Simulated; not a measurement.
Telling polymorphs of K2ZrF6 apart by 39K

All values are calculated (DFT, r2SCAN, plane waves and PAW, scalar-relativistic, 500 eV cutoff), not measured. Q(39K) = 60.30 mb, I = 3/2. The cells come from the COD and the Materials Project (computed, not necessarily observed phases), with the atoms as given or relaxed (PBE, cell held). Forces reach 0.2 eV/Å in them. Spin–orbit coupling is left out.

Problem. Rank the structures by their largest 39K |C_Q|, smallest first.
A. Cmcm, 18 atoms in the cell run; K site: 11 F at 2.70–3.35 Å; also 3 K at 3.44–3.54 Å
B. C2/c, 18 atoms in the cell run; K site: 10 F at 2.69–3.14 Å; also 2 K at 3.45–3.51 Å

Solution. A (0.662 MHz), B (1.63 MHz).

Time and hardware: of two timed runs behind this, the shorter needed 46 s of wall time and the longer 93 s, on one thread of Arm Neoverse V1 or Intel Xeon 6975P-C (Granite Rapids). Shared hosts; development build.
